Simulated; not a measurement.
Ca₂ZnN₂ (started from an entry of an open crystallographic database) was relaxed with 4 functionals in a PAW code, cell and atoms free, the symmetry of the start kept (meshes: PBE 10×10×10, r2SCAN 10×10×10, PBEsol 10×10×10, LDA 10×10×10). Calculated for a static, non-magnetic cell.

The LDA result:
```
Ca Zn N
1.0
    -1.75014    1.75014    6.14632
     1.75014   -1.75014    6.14632
     1.75014    1.75014   -6.14632
Ca Zn N
2 1 2
Cartesian
  0.0000 0.0000 4.1419
  0.0000 0.0000 8.1507
  0.0000 0.0000 0.0000
  0.0000 0.0000 1.7980
  0.0000 0.0000 10.4946
```

Space group I4/mmm (No. 139), tetragonal; a = 3.500 Å, c = 12.293 Å in the conventional setting, 15.06 Å³ an atom. Around Ca lie 5 N at 2.34–2.48 Å; around Zn lie 2 N at 1.80 Å; around N lie 1 Zn at 1.80 Å and 5 Ca at 2.34–2.48 Å.

Question: Order the functionals by the relaxed volume, smallest first.
A. r2SCAN
B. PBE
C. PBEsol
D. LDA

Answer: D (15.06 Å³/atom), C (15.62 Å³/atom), A (15.95 Å³/atom), B (16.26 Å³/atom).

Question: What lattice does PBEsol give?

Answer: a = 3.545 Å, c = 12.432 Å; the volume differs by +3.7 % from LDA's. Around Ca lie 5 N at 2.37–2.52 Å; around Zn lie 2 N at 1.82 Å; around N lie 1 Zn at 1.82 Å and 5 Ca at 2.37–2.52 Å.

Question: How does the cell change with PBE?

Answer: a = 3.595 Å, c = 12.587 Å; the volume differs by +8.0 % from LDA's. Around Ca lie 5 N at 2.40–2.55 Å; around Zn lie 2 N at 1.84 Å; around N lie 1 Zn at 1.84 Å and 5 Ca at 2.40–2.55 Å.

Question: Held at the r2SCAN cell, what mean stress does LDA find, and does its sign point to its own minimum?

Answer: Yes. LDA -5.17 GPa, and its relaxed volume is -5.6 % from r2SCAN's. Compression counts positive, so a positive stress asks for a larger cell.

Wall time of the runs with 5 atoms in the input: LDA single point, 8.5 s; PBE band structure, 9.3 s; PBE relaxation, 31 s; LDA relaxation, 39 s; PBEsol relaxation, 39 s; r2SCAN relaxation, 66 s. They ran on 2 threads of AMD EPYC 7R13 (Zen 3). Launch command: `dft run input.yaml --threads 2 --pin off --max-ram 29491MiB --backend cpu --events-out ev --progress --plain --runs-dir out`. Each time covers all that its run computed. The hosts were shared, and the program was a development build.
